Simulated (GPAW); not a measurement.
BaO, 2 atoms in the cell. It takes space group Fm-3m (No. 225, cubic). Conventional cell: a = 5.463 Å, b = 5.463 Å, c = 5.463 Å, α = 90.00°, β = 90.00°, γ = 90.00°. Ba (site symmetry m-3m) has 6 O at 2.73 Å as nearest neighbours. O (site symmetry m-3m) has 6 Ba at 2.73 Å as nearest neighbours. 

| Quantity | Value |
| --- | --- |
| Program | GPAW 26.7.0 |
| Task | dielectric tensor |
| Functional | PBE |
| Potentials or basis | GPAW PAW data sets (gpaw-data 1.2.1) |
| Cutoff | 600 eV |
| Basis | pw |
| k mesh | 7 × 7 × 7 |
| Occupations | fermi-dirac, width 0.001 eV |
| Spin | no spin polarisation |
| Response ecut | 80 eV |
| Maxiter | 150 |
| Response k mesh | 21 × 21 × 21 |
| Response bands | 28 |
| Kernels | ["RPA"] |
| Coarser k mesh | 21 × 21 × 21 |

Potentials or basis: GPAW PAW data sets (gpaw-data 1.2.1), pw.

Launch:

```console
$ OMP_NUM_THREADS=1 python run.py
```

Hardware: 1 thread of Arm Neoverse V1, on a shared host.

Q: How long does it take, and how much memory?

A: Wall time 5.5 min on 1 thread of Arm Neoverse V1, with other jobs on the host, peak memory 0.6 GiB. Counts: scf iterations 23, plane waves 1374, bands 16, k points 20.
